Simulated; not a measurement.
# How the gradients follow the element M in BPO4 and its analogues

All values are calculated (DFT, r2SCAN, plane waves and PAW, scalar-relativistic, 500 eV cutoff), not measured. The cells come from the COD and the Materials Project (computed, not necessarily observed phases), with the atoms as given or relaxed (PBE, cell held). Calculated pressures reach 3 GPa in size and forces 0.5 eV/Å in them. Spin–orbit coupling is left out. All compounds take space group P3_121 with the same Wyckoff sites and nearly the same cell shape, and differ in the element M (B, Ga, Al). Sites are named by their Wyckoff letter. V_zz in 10²¹ V/m².

Task: Rank the compounds by |V_zz| at P on b, smallest first.
A. GaPO4 (COD, relaxed; edges in Å 4.899, 11.034; 4 O at 1.55 Å)
B. BPO4 (MP; edges in Å 4.461, 9.912; 4 O at 1.52 Å)
C. AlPO4 (COD, relaxed; edges in Å 4.946, 10.953; 4 O at 1.54 Å)

Result: A (0.25), C (0.43), B (1.50).

Cost: 3 timed runs behind this (inputs of 18 atoms) needed 34 to 69 s of wall time each, on one thread of various Arm Neoverse and Intel Xeon processors. The hosts were shared, so the times are rough. The program was a development build.
